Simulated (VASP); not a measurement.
Wanted: the native input for a VASP 6.6.1 run.

| Quantity | Value |
| --- | --- |
| Task | single point |
| Functional | PBE |
| Potentials or basis | VASP PAW PBE potentials, release 64 (La, Se, O) |
| Cutoff | 520 eV |
| k mesh | 8 × 8 × 4 |
| Occupations | fermi-dirac, width 0.05 eV |
| Spin | no spin polarisation |
| Further INCAR settings | ALGO = Normal; EDIFF = 1e-07; NBANDS = 28 |

The structure of La2SeO2 lies in POSCAR:

```
La2SeO2
1.0
    4.0700000000      0.0000000000      0.0000000000
   -2.0350000000      3.5247233934      0.0000000000
    0.0000000000      0.0000000000      7.1240000000
La Se O
2 1 2
Direct
    0.6554510000      0.3141730000      0.7115490000
    0.3339580000      0.6726040000      0.2868300000
    0.0127470000      0.0060640000      0.0004700000
    0.6630730000      0.3316280000      0.3765710000
    0.3408590000      0.6696710000      0.6253020000
```

The cell isn't the ideal one: atoms moved at random, drawn with an rms of 0.05 Å.

These files were run (other wordings do the same):

INCAR

```
SYSTEM = La2SeO2
PREC = Accurate ; ENCUT = 520
EDIFF = 1E-7 ; ISMEAR = -1
SIGMA = 0.05 ; LREAL = .FALSE.
LASPH = .TRUE. ; NELM = 60
ALGO = Normal ; ISIF = 2
LWAVE = .FALSE. ; LCHARG = .FALSE.
GGA = PE ; NBANDS = 28
```

KPOINTS

```
Automatic mesh
0
G
  8 8 4
  0 0 0
```

Potentials or basis: VASP PAW PBE potentials, release 64 (La, Se, O).

The run is started by

```console
$ cat potpaw_PBE.64/La/POTCAR potpaw_PBE.64/Se/POTCAR potpaw_PBE.64/O/POTCAR > POTCAR
$ mpirun -np 1 vasp_std > vasp.out
```

Results of the run:

```
Pressure               : 2.4 GPa
Largest force          : 0.488 eV/Å
Band gap on the k mesh : 2.46 eV, indirect (least direct gap 2.55 eV)
```

Caveat: spin-orbit coupling is left out, which moves the levels of the heavy elements.

Wall time 5.2 min on 1 thread of Intel(R) Xeon(R) 6975P-C (Granite Rapids) (shared host), peak memory 0.48 GiB.
